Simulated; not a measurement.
# Zinc, hcp under PBE: testing the k-point mesh

A convergence test of the k-point mesh. The geometry was relaxed under PBE beforehand and stays fixed; 7 values are run, from 2×2×1 to 20×20×9. Wanted are the values from which on the energy stays within 10 and 1 meV/atom, and the pressure within 0.5 GPa, of the last run. Within the series other settings stay, but some runs also write fields, which adds to their time. Spin polarisation is left out.

Computed with an electronic-structure code (DFT PBE, plane waves with PAW, scalar-relativistic, unless a step says otherwise).

**What is known from experiment.**

Zinc: structure, compression and core levels

Zinc is a hexagonal close-packed metal whose cell is stretched along $c$, so that bonding within the basal layers is stronger than between them. The anisotropy shows in the linear thermal expansion at 6.2 GPa, $15\times10^{-6}$ K$^{-1}$ along $a$ and $65\times10^{-6}$ K$^{-1}$ along $c$, from synchrotron diffraction on foil in a diamond-anvil cell with NaCl as medium [1]; the source finds both close to ambient-pressure values [1].

Compression reduces $c/a$. At room temperature the ratio falls to $\sqrt{3}$ near 10 GPa; at 600 K this takes 10.4 GPa [1]. This is the proposed isomorphic change from hcp to hcp′, with no discernible jump in volume [1]. A third-order Birch-Murnaghan fit to room-temperature data spanning both regimes gives $V_0 = 30.6 \pm 0.1$ Å$^3$ for the two-atom cell, $B_0 = 63 \pm 2$ GPa and $B_0' = 5.6 \pm 0.4$ [1]. Thermal expansion makes this volume roughly 2% larger than that of a static lattice, and the bulk modulus correspondingly lower.

Photoemission puts the Zn $2p_{3/2}$ level of a sputtered zinc film at 1021.8 eV [2]. The L$_3$ absorption edge of a 309 nm evaporated film, read at half the slope, lies at 1021.0 eV [4]. The L$_2$ edge from the same spectrum, 1048.0 eV [4], is doubtful: it implies a $2p$ splitting of 27.0 eV, against the usual 23 eV or so.

For ten monolayers of zinc on n-type GaP(100) at 298 K, the $3d$ peak lies at $-10.6 \pm 0.1$ eV relative to the Fermi level, with its spin-orbit components unresolved [3]; this describes a supported overlayer, not bulk zinc.

Sources

[1] "High-pressure high-temperature phase diagram of zinc" (2018, arXiv:1806.09412)
[2] "Zn1−xTex Ovonic Threshold Switching Device Performance and its Correlation to Material Parameters" (2018, doi:10.1038/s41598-018-30207-0)
[3] "Ultrafast time-resolved extreme ultraviolet (XUV) photoelectron spectroscopy of hole transfer in a Zn/n-GaP Schottky junction" (2018, doi:10.1063/1.5046776)
[4] "Demonstration of Near Edge X-ray Absorption Fine Structure Spectroscopy of Transition Metals Using Xe/He Double Stream Gas Puff Target Soft X-ray Source" (2021, doi:10.3390/ma14237337)

The runs below aren't set against these values.

## (1) Starting point

It takes space group P6_3/mmc (No. 194, hexagonal). The conventional cell has a = 2.656 Å, b = 2.656 Å, c = 4.962 Å, α = 90.00°, β = 90.00°, γ = 120.00°. Zn (site symmetry -6m2) is surrounded by 12 Zn at 2.66 to 2.92 Å.

As a file:

```cif
data_structure
_symmetry_space_group_name_H-M 'P 1'
_symmetry_Int_Tables_number 1
_cell_length_a 2.6556
_cell_length_b 2.6556
_cell_length_c 4.9625
_cell_angle_alpha 90.000
_cell_angle_beta 90.000
_cell_angle_gamma 120.000
_cell_volume 30.31
loop_
_atom_site_label
_atom_site_type_symbol
_atom_site_fract_x
_atom_site_fract_y
_atom_site_fract_z
_atom_site_occupancy
Zn1 Zn 0.33333 0.66667 0.25000 1
Zn2 Zn 0.66667 0.33333 0.75000 1
```

## (2) k-mesh 2×2×1

The run at 2×2×1.

File input.yaml:

```yaml
crystal:
  lattice:
    - [2.6556370042, 0.0, 0.0]
    - [-1.3278185021, 2.2998491089, 0.0]
    - [0.0, 0.0, 4.962461604]
  atoms:
    - { symbol: Zn, position: [0.3333333333, 0.6666666667, 0.25] }
    - { symbol: Zn, position: [0.6666666667, 0.3333333333, 0.75] }
hamiltonian:
  xc: pbe
  pseudopotentials:
    kind: paw
    paw:
      Zn: "pseudopotentials/Zn.paw"
basis:
  ecutwfc: 420
  fft_grid_basis: typed
kpoints:
  mp_grid: { grid: [2, 2, 1], shift: [0, 0, 0] }
magnetization:
  spin_polarized: false
scf:
  occupations: { method: fermi_dirac, width: 0.1 }
  lower_state_search: "off"
output:
  stress: true
```

The run is started by

```sh
> dft run input.yaml --threads 1 --pin off --max-ram 3584MiB --backend cpu --events-out ev --progress --plain --runs-dir out
```

What it wrote, shortened:

```text
[...]
Pseudopotentials: kind: paw
Pseudopotential: Zn, paw, valence charge 12, recommended cutoff 420 eV (normal), <dir>
Functional definition: PBE
[...]
Crystal: 2 atoms, lattice volume = 30.309 Å³
Basis set: ecut = 420 eV, 623 PW (Γ)
Bands: 16, of which v1, the nominal top of the filled ones, is band 12 counted from 1 (11 counted from 0)
Symmetry: 24 space group operations
Space group: P63/mmc (ITA 194), of the structure as read, at distance tolerance 3.1e-5 Å
k-points: 2 of 4
[...]
SCF iter   1: F=—  HF=-6636.642296 eV  |F-HF|=—  |Δ(HF+E_count)|=         —  Δρ=8.39e-3  dr2=1.67e-2  ethr=1.77e-3  ⟨swp⟩=7.0  Hψ=175  notcnv=0
[...]
SCF iter   6: F=-6636.641334 eV  HF=-6636.641334 eV  |F-HF|=4.79e-9  |Δ(HF+E_count)|=   2.23e-8  Δρ=9.26e-6  dr2=1.31e-8  ethr=2.48e-10  ⟨swp⟩=20.0  Hψ=285  notcnv=0
[...]
SCF converged after 6 iterations
Free energy (F): -6636.641334 eV
[...]
E sigma→0 (E₀):  -6636.593309 eV
Entropy (-TS):   -0.096049 eV (-48.025 meV/atom)
Fermi energy:    9.019698 eV
[...]
--- Stress (GPa, compression-positive) ---
       16.315140       0.000000      -0.000000
        0.000000      16.315140       0.000000
       -0.000000       0.000000     -18.630879
  P = ⅓ Tr σ = 4.6665 GPa (46.665 kbar)
```

Wall time 0.67 s (1 thread of Intel Xeon Platinum 8259CL at 2.50GHz (Skylake/Cascade Lake), shared host); peak memory 0.44 GiB.

## (3) k-mesh 4×4×2

The run at 4×4×2.

Edit input.yaml of step 2 so:

```diff
@@ -18,3 +18,3 @@
 kpoints:
-  mp_grid: { grid: [2, 2, 1], shift: [0, 0, 0] }
+  mp_grid: { grid: [4, 4, 2], shift: [0, 0, 0] }
 magnetization:
```

The run is started by

```sh
> dft run input.yaml --threads 1 --pin off --max-ram 3584MiB --backend cpu --events-out ev --progress --plain --runs-dir out
```

What it wrote, shortened:

```text
[...]
[... 3 set-up lines as earlier in the session ...]
[...]
Crystal: 2 atoms, lattice volume = 30.309 Å³
Basis set: ecut = 420 eV, 623 PW (Γ)
Bands: 16, of which v1, the nominal top of the filled ones, is band 12 counted from 1 (11 counted from 0)
[... 2 set-up lines as earlier in the session ...]
k-points: 8 of 32
[...]
SCF iter   1: F=—  HF=-6638.358926 eV  |F-HF|=—  |Δ(HF+E_count)|=         —  Δρ=3.09e-3  dr2=3.38e-3  ethr=1.77e-3  ⟨swp⟩=5.8  Hψ=661  notcnv=0
[...]
SCF iter   6: F=-6638.357609 eV  HF=-6638.357609 eV  |F-HF|=3.88e-9  |Δ(HF+E_count)|=   2.11e-7  Δρ=4.60e-6  dr2=3.91e-9  ethr=4.17e-10  ⟨swp⟩=8.0  Hψ=666  notcnv=0
[...]
SCF converged after 6 iterations
Free energy (F): -6638.357609 eV
[...]
E sigma→0 (E₀):  -6638.349103 eV
Entropy (-TS):   -0.017011 eV (-8.505 meV/atom)
Fermi energy:    10.050494 eV
[...]
--- Stress (GPa, compression-positive) ---
       -3.332481       0.000000       0.000000
        0.000000      -3.332481       0.000000
        0.000000       0.000000       1.706084
  P = ⅓ Tr σ = -1.6530 GPa (-16.530 kbar)
```

It took 0.56 s on 1 thread of Intel Xeon Platinum 8259CL at 2.50GHz (Skylake/Cascade Lake), shared host; peak memory 0.44 GiB.

## (4) k-mesh 5×5×3

The run at 5×5×3.

Edit input.yaml of step 3 so:

```diff
@@ -18,3 +18,3 @@
 kpoints:
-  mp_grid: { grid: [4, 4, 2], shift: [0, 0, 0] }
+  mp_grid: { grid: [5, 5, 3], shift: [0, 0, 0] }
 magnetization:
```

The run is started by

```sh
> dft run input.yaml --threads 1 --pin off --max-ram 3584MiB --backend cpu --events-out ev --progress --plain --runs-dir out
```

What it wrote, shortened:

```text
[...]
[... 3 set-up lines as earlier in the session ...]
[...]
Crystal: 2 atoms, lattice volume = 30.309 Å³
Basis set: ecut = 420 eV, 623 PW (Γ)
Bands: 16, of which v1, the nominal top of the filled ones, is band 12 counted from 1 (11 counted from 0)
[... 2 set-up lines as earlier in the session ...]
k-points: 10 of 75
[...]
SCF iter   1: F=—  HF=-6638.047837 eV  |F-HF|=—  |Δ(HF+E_count)|=         —  Δρ=1.34e-3  dr2=3.20e-4  ethr=1.77e-3  ⟨swp⟩=5.6  Hψ=821  notcnv=0
[...]
SCF iter   6: F=-6638.048363 eV  HF=-6638.048363 eV  |F-HF|=1.89e-10  |Δ(HF+E_count)|=   5.36e-8  Δρ=1.83e-6  dr2=5.52e-10  ethr=1.84e-10  ⟨swp⟩=4.6  Hψ=792  notcnv=0
[...]
SCF converged after 6 iterations
Free energy (F): -6638.048363 eV
[...]
E sigma→0 (E₀):  -6638.043107 eV
Entropy (-TS):   -0.010512 eV (-5.256 meV/atom)
Fermi energy:    10.723479 eV
[...]
--- Stress (GPa, compression-positive) ---
        4.370249       0.000000       0.000000
        0.000000       4.370249       0.000000
        0.000000       0.000000      -6.149745
  P = ⅓ Tr σ = 0.8636 GPa (8.636 kbar)
```

Wall time 0.96 s (1 thread of Intel Xeon Platinum 8259CL at 2.50GHz (Skylake/Cascade Lake), shared host); peak memory 0.45 GiB.

## (5) k-mesh 7×7×3

The run at 7×7×3.

Edit input.yaml of step 4 so:

```diff
@@ -18,3 +18,3 @@
 kpoints:
-  mp_grid: { grid: [5, 5, 3], shift: [0, 0, 0] }
+  mp_grid: { grid: [7, 7, 3], shift: [0, 0, 0] }
 magnetization:
```

The run is started by

```sh
> dft run input.yaml --threads 1 --pin off --max-ram 3584MiB --backend cpu --events-out ev --progress --plain --runs-dir out
```

What it wrote, shortened:

```text
[...]
[... 3 set-up lines as earlier in the session ...]
[...]
Crystal: 2 atoms, lattice volume = 30.309 Å³
Basis set: ecut = 420 eV, 623 PW (Γ)
Bands: 16, of which v1, the nominal top of the filled ones, is band 12 counted from 1 (11 counted from 0)
[... 2 set-up lines as earlier in the session ...]
k-points: 16 of 147
[...]
SCF iter   1: F=—  HF=-6638.127216 eV  |F-HF|=—  |Δ(HF+E_count)|=         —  Δρ=1.35e-3  dr2=4.89e-4  ethr=1.77e-3  ⟨swp⟩=5.4  Hψ=1290  notcnv=0
[...]
SCF iter   6: F=-6638.127584 eV  HF=-6638.127584 eV  |F-HF|=5.87e-10  |Δ(HF+E_count)|=   1.53e-8  Δρ=4.00e-6  dr2=2.22e-9  ethr=3.62e-10  ⟨swp⟩=4.6  Hψ=1316  notcnv=0
[...]
SCF converged after 6 iterations
Free energy (F): -6638.127584 eV
[...]
E sigma→0 (E₀):  -6638.116228 eV
Entropy (-TS):   -0.022712 eV (-11.356 meV/atom)
Fermi energy:    11.124646 eV
[...]
--- Stress (GPa, compression-positive) ---
       -0.362361       0.000000       0.000000
        0.000000      -0.362361       0.000000
        0.000000       0.000000       0.556253
  P = ⅓ Tr σ = -0.0562 GPa (-0.562 kbar)
```

Wall time 0.98 s (1 thread of Intel Xeon Platinum 8259CL at 2.50GHz (Skylake/Cascade Lake), shared host); peak memory 0.45 GiB.

## (6) k-mesh 8×8×4

The run at 8×8×4.

Edit input.yaml of step 5 so:

```diff
@@ -18,3 +18,3 @@
 kpoints:
-  mp_grid: { grid: [7, 7, 3], shift: [0, 0, 0] }
+  mp_grid: { grid: [8, 8, 4], shift: [0, 0, 0] }
 magnetization:
@@ -26 +26,5 @@
   stress: true
+  write_density: true
+  write_potential: true
+  elf: true
+  volumetric_format: npy
```

The run is started by

```sh
> dft run input.yaml --threads 1 --pin off --max-ram 3584MiB --backend cpu --events-out ev --progress --plain --runs-dir out
```

What it wrote, shortened:

```text
[...]
[... 3 set-up lines as earlier in the session ...]
[...]
Crystal: 2 atoms, lattice volume = 30.309 Å³
Basis set: ecut = 420 eV, 623 PW (Γ)
Bands: 16, of which v1, the nominal top of the filled ones, is band 12 counted from 1 (11 counted from 0)
[... 2 set-up lines as earlier in the session ...]
k-points: 30 of 256
[...]
SCF iter   1: F=—  HF=-6638.038576 eV  |F-HF|=—  |Δ(HF+E_count)|=         —  Δρ=1.02e-3  dr2=2.53e-4  ethr=1.77e-3  ⟨swp⟩=5.3  Hψ=2396  notcnv=0
[...]
SCF iter   6: F=-6638.038764 eV  HF=-6638.038764 eV  |F-HF|=8.84e-9  |Δ(HF+E_count)|=   1.37e-8  Δρ=7.62e-6  dr2=9.44e-9  ethr=1.32e-10  ⟨swp⟩=7.4  Hψ=3299  notcnv=0
[...]
SCF converged after 6 iterations
Free energy (F): -6638.038764 eV
[...]
E sigma→0 (E₀):  -6638.030446 eV
Entropy (-TS):   -0.016635 eV (-8.317 meV/atom)
Fermi energy:    11.001197 eV
[...]
--- Stress (GPa, compression-positive) ---
        1.819536       0.000000       0.000000
        0.000000       1.819536       0.000000
        0.000000       0.000000      -2.512272
  P = ⅓ Tr σ = 0.3756 GPa (3.756 kbar)
--- Band table (eV; the first three rows and the last of 30) ---
  k-point 0: bands = ["0.6709", "2.4858", "3.1896", "3.4465", "3.4465", "3.4954", "3.4954", "3.8227", "3.8227", "4.0261", "4.0261", "7.4115", "8.0000", "24.4476", "28.0573", "28.6355"]
[...]
```

Run time: 1.5 s. Hardware: 1 thread of Intel Xeon Platinum 8259CL at 2.50GHz (Skylake/Cascade Lake), shared host; peak memory 0.48 GiB.

## (7) k-mesh 11×11×5

The run at 11×11×5.

Edit input.yaml of step 6 so:

```diff
@@ -18,3 +18,3 @@
 kpoints:
-  mp_grid: { grid: [8, 8, 4], shift: [0, 0, 0] }
+  mp_grid: { grid: [11, 11, 5], shift: [0, 0, 0] }
 magnetization:
@@ -26,5 +26 @@
   stress: true
-  write_density: true
-  write_potential: true
-  elf: true
-  volumetric_format: npy
```

The run is started by

```sh
> dft run input.yaml --threads 1 --pin off --max-ram 3584MiB --backend cpu --events-out ev --progress --plain --runs-dir out
```

What it wrote, shortened:

```text
[...]
[... 3 set-up lines as earlier in the session ...]
[...]
Crystal: 2 atoms, lattice volume = 30.309 Å³
Basis set: ecut = 420 eV, 623 PW (Γ)
Bands: 16, of which v1, the nominal top of the filled ones, is band 12 counted from 1 (11 counted from 0)
[... 2 set-up lines as earlier in the session ...]
k-points: 48 of 605
[...]
SCF iter   1: F=—  HF=-6638.049789 eV  |F-HF|=—  |Δ(HF+E_count)|=         —  Δρ=1.04e-3  dr2=2.15e-4  ethr=1.77e-3  ⟨swp⟩=5.1  Hψ=3833  notcnv=0
[...]
SCF iter   6: F=-6638.050146 eV  HF=-6638.050146 eV  |F-HF|=8.55e-8  |Δ(HF+E_count)|=   2.80e-8  Δρ=2.14e-5  dr2=7.31e-8  ethr=4.17e-10  ⟨swp⟩=4.6  Hψ=2866  notcnv=0
[...]
SCF converged after 6 iterations
Free energy (F): -6638.050146 eV
[...]
E sigma→0 (E₀):  -6638.041799 eV
Entropy (-TS):   -0.016693 eV (-8.346 meV/atom)
Fermi energy:    11.122263 eV
[...]
--- Stress (GPa, compression-positive) ---
        1.088065       0.000000       0.000000
        0.000000       1.088065       0.000000
        0.000000       0.000000      -1.493637
  P = ⅓ Tr σ = 0.2275 GPa (2.275 kbar)
```

It took 1.7 s on 1 thread of Intel Xeon Platinum 8259CL at 2.50GHz (Skylake/Cascade Lake), shared host; peak memory 0.48 GiB.

## (8) k-mesh 20×20×9

The run at 20×20×9.

Edit input.yaml of step 7 so:

```diff
@@ -18,3 +18,3 @@
 kpoints:
-  mp_grid: { grid: [11, 11, 5], shift: [0, 0, 0] }
+  mp_grid: { grid: [20, 20, 9], shift: [0, 0, 0] }
 magnetization:
```

The run is started by

```sh
> dft run input.yaml --threads 1 --pin off --max-ram 3584MiB --backend cpu --events-out ev --progress --plain --runs-dir out
```

What it wrote, shortened:

```text
[...]
[... 3 set-up lines as earlier in the session ...]
[...]
Crystal: 2 atoms, lattice volume = 30.309 Å³
Basis set: ecut = 420 eV, 623 PW (Γ)
Bands: 16, of which v1, the nominal top of the filled ones, is band 12 counted from 1 (11 counted from 0)
[... 2 set-up lines as earlier in the session ...]
k-points: 220 of 3600
[...]
SCF iter   1: F=—  HF=-6638.063741 eV  |F-HF|=—  |Δ(HF+E_count)|=         —  Δρ=1.05e-3  dr2=2.15e-4  ethr=1.77e-3  ⟨swp⟩=5.1  Hψ=17404  notcnv=0
[...]
SCF iter   6: F=-6638.063992 eV  HF=-6638.063993 eV  |F-HF|=3.14e-8  |Δ(HF+E_count)|=   1.66e-8  Δρ=1.33e-5  dr2=2.85e-8  ethr=1.26e-10  ⟨swp⟩=2.5  Hψ=13794  notcnv=0
[...]
SCF converged after 6 iterations
Free energy (F): -6638.063992 eV
[...]
E sigma→0 (E₀):  -6638.056074 eV
Entropy (-TS):   -0.015836 eV (-7.918 meV/atom)
Fermi energy:    11.107547 eV
[...]
--- Stress (GPa, compression-positive) ---
        0.068048      -0.000000       0.000000
       -0.000000       0.068048       0.000000
        0.000000       0.000000       0.212822
  P = ⅓ Tr σ = 0.1163 GPa (1.163 kbar)
```

Run time: 7.9 s. Hardware: 1 thread of Intel Xeon Platinum 8259CL at 2.50GHz (Skylake/Cascade Lake), shared host; peak memory 0.54 GiB.

## (9) All values side by side

Differences are taken from the run at 20×20×9.

| k-mesh | k-points | E(σ → 0) (meV/atom) | P (GPa) | SCF cycles | CPU time |
| --- | --- | --- | --- | --- | --- |
| 2×2×1 | 2 | 731.38 | 4.67 | 6 | 0.65 s |
| 4×4×2 | 8 | -146.51 | -1.65 | 6 | 0.56 s |
| 5×5×3 | 10 | 6.48 | 0.86 | 6 | 0.95 s |
| 7×7×3 | 16 | -30.08 | -0.06 | 6 | 0.97 s |
| 8×8×4 | 30 | 12.81 | 0.38 | 6 | 1.5 s |
| 11×11×5 | 48 | 7.14 | 0.23 | 6 | 1.7 s |
| 20×20×9 | 220 | 0.00 | 0.12 | 6 | 7.9 s |

## (10) Summary of results

| quantity | value |
| --- | --- |
| E(σ → 0) stays within 10 meV/atom of 20×20×9 | from 11×11×5 on |
| E(σ → 0) stays within 1 meV/atom | not reached before 20×20×9 |
| pressure stays within 0.5 GPa | from 7×7×3 on |
| pressure at 20×20×9 | 0.12 GPa |
| CPU time, dearest over cheapest | 14 |
| energy of a separate run on a finer mesh (22×22×11) | -2.2 meV/atom from 20×20×9 |

What this shows: The far end, 2×2×1, lies +731.4 meV/atom and +4.6 GPa from the yardstick. The error changes sign along the series: k-point sums are not variational. The energy has not settled to 1 meV/atom before the last mesh. A Fermi surface needs many points. The yardstick itself is unsettled by 2.2 meV/atom against the finer mesh, so the thresholds above hold only within this series.
